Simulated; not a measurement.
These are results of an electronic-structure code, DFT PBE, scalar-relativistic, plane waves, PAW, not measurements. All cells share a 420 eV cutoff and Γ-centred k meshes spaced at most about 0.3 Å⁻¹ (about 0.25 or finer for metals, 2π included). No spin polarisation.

These are static total energies at zero pressure.

Two forms of NaAg2 were relaxed alike.

A.

Space group I4/mmm (No. 139). a = 3.557 Å, b = 3.557 Å, c = 10.120 Å, α = 90.00°, β = 90.00°, γ = 90.00°
| atom | site | symmetry | x | y | z |
| --- | --- | --- | --- | --- | --- |
| Na | 2a | 4/mmm | 0.0000 | 0.0000 | 0.0000 |
| Ag | 4e | 4mm | 0.0000 | 0.0000 | 0.3141 |

B.

Space group P4/mmm (No. 123). a = 3.078 Å, b = 3.078 Å, c = 13.002 Å, α = 90.00°, β = 90.00°, γ = 90.00°
```csv
atom,site,symmetry,x,y,z
Na,2h,4mm,0.5000,0.5000,0.3231
Ag,2g,4mm,0.0000,0.0000,0.8539
Ag,1b,4/mmm,0.0000,0.0000,0.5000
Ag,1c,4/mmm,0.5000,0.5000,0.0000
```

Problem. Which would you expect to be lower, and how large is the difference?

Solution. B is lower, by 12 meV/atom. A has the MoSi2 (C11b) type, space group I4/mmm (No. 139), 21.3 Å³/atom and no gap on its mesh; B has space group P4/mmm (No. 123), 20.5 Å³/atom and no gap. Counting all near atoms (those within 1.25 times the shortest distance at each site; a plus sign parts nearer from farther groups), A has Na 10+4, Ag 4+5 and B has Na 12, Ag 12. The denser one is the lower, and pressure would at first widen the difference. Both come from invented guesses. The lowest form computed isn't among them: it has the cubic Laves (C15) type, space group Fd-3m (No. 227), 21.5 Å³/atom, is reached from a cell as deposited in COD and lies 121 meV/atom below the best shown.

For metals, differences of a few meV/atom aren't resolved. Cells relaxed within their symmetry can be saddle points. Some types were kept out of the candidates beforehand, so the set may lack a known form.
